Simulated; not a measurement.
# NiTe2 (Melonite): the effect of functional

Crystal: NiTe2 (Melonite).

```
Te Ni
1.0
     3.86100    0.00000    0.00000
    -1.93050    3.34372    0.00000
     0.00000    0.00000    5.29700
Te Ni
2 1
Direct
  0.66667 0.33333 0.75000
  0.33333 0.66667 0.25000
  0.00000 0.00000 0.00000
```

Alike in all runs:

```yaml
Program: an electronic-structure code
Task: band structure
Potentials_or_basis: all-electron LAPW, scalar-relativistic
Basis_error_allowed: 0.002 eV/atom
k_mesh: 8 × 8 × 5
Occupations: fermi-dirac, width 0.05 eV
Spin: collinear spin, ferromagnetic start
Starting_moments: "[0.0, 0.0, 1.0] μB"
```

```csv
functional,cutoff,pressure (GPa),moment (μB),largest force (eV/Å)
PBEsol,270 eV (chosen from the basis error),-3.1,0.00,0.22
LDA,271 eV (chosen from the basis error),?,?,?
r2SCAN,270 eV (chosen from the basis error),0.1,0.25,0.22
```

What does the run with functional LDA give?

Pressure -5.3 GPa; moment 0.00 μB; largest force 0.37 eV/Å.

Caveats: the starting moments weren't kept (some runs).

Wall-clock times with 3 atoms in the input: LDA band structure, 21 s; PBEsol band structure, 21 s; r2SCAN band structure, 29 s. They ran on 4 threads of Arm Neoverse V2. Each time covers all that its run computed. The hosts were shared with other jobs. The program was a development build.
